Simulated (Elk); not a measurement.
## Core levels of CsI

```yaml
crystal:
  lattice:
    - [4.66521, 0.00000, 0.00000]
    - [0.00000, 4.66521, 0.00000]
    - [0.00000, 0.00000, 4.66521]
  atoms:
    - { symbol: Cs, position: [0.00000, 0.00000, 0.00000] }
    - { symbol: I, position: [0.50000, 0.50000, 0.50000] }
```

Atom numbers follow the list: Cs1, I2.

The cell is the one relaxed in the Materials Project (mp-1056920), not relaxed further here; entries there can be hypothetical.

The calculation used DFT, PBE, all-electron APW+lo, Dirac cores, scalar-relativistic bands (Elk 11.2.3 with local patches).

Settings: a Γ-centred 5×5×5 k mesh, Fermi–Dirac smearing of 0.0272 eV, R·Kmax = 8 on the mean sphere radius, lmax = 10, no spin polarisation; Elk's stock basis has no local orbital for empty d or f shells, so empty levels can lie too high; no run of a second program bears this one out, and levels, gaps and moments can depend on Elk's basis and start.

Levels are Kohn–Sham eigenvalues in eV below the valence-band top. Cores are solved by the Dirac equation on point nuclei, without Breit or QED terms; the bands are scalar-relativistic. These are initial-state values: measured binding energies are usually larger (except deep s levels of the heaviest atoms), while splittings and shifts carry over better.

Cs1 (sphere radius 2.80 bohr, 53.01 e inside): 1s 35766.1, 2s 5603.1, 2p1/2 5270.7, 2p3/2 4918.4, 3s 1159.98, 3p1/2 1021.17, 3p3/2 953.65, 3d3/2 709.86, 3d5/2 695.53, 4s 213.80, 4p1/2 163.99, 4p3/2 150.22
I2 (sphere radius 2.60 bohr, 50.96 e inside): 1s 32953.8, 2s 5083.6, 2p1/2 4769.0, 2p3/2 4470.3, 3s 1020.19, 3p1/2 890.18, 3p3/2 833.96, 3d3/2 605.00, 3d5/2 593.18, 4s 173.04, 4p1/2 127.68, 4p3/2 116.73

**Question.** What are the spin–orbit splittings of the core shells of Cs1?

**Answer.** 2p 352.3 eV, 3p 67.5 eV, 3d 14.3 eV, 4p 13.8 eV.

Shifts from these values (positive: deeper below the valence-band top) under changes of the run:

```json
{"change": "functional LDA", "Cs1 1s (eV)": "-38.66", "Cs1 4p3/2 (eV)": "?", "I2 1s (eV)": "-36.79", "I2 4p3/2 (eV)": "?"}
{"change": "volume scaled by 1.05", "Cs1 1s (eV)": "+0.06", "Cs1 4p3/2 (eV)": "+0.06", "I2 1s (eV)": "-0.06", "I2 4p3/2 (eV)": "-0.06"}
{"change": "volume scaled by 0.95", "Cs1 1s (eV)": "-0.14", "Cs1 4p3/2 (eV)": "-0.13", "I2 1s (eV)": "-0.02", "I2 4p3/2 (eV)": "-0.01"}
```

**Question.** What belongs in the row "functional LDA", column "I2 4p3/2 (eV)"?

**Answer.** -0.37.

**Question.** What belongs in the row "functional LDA", column "Cs1 4p3/2 (eV)"?

**Answer.** -0.51.

Timing: 4 timed runs behind this (inputs of 2 atoms) took 23 to 34 s of wall time each, on one thread (processor not recorded).
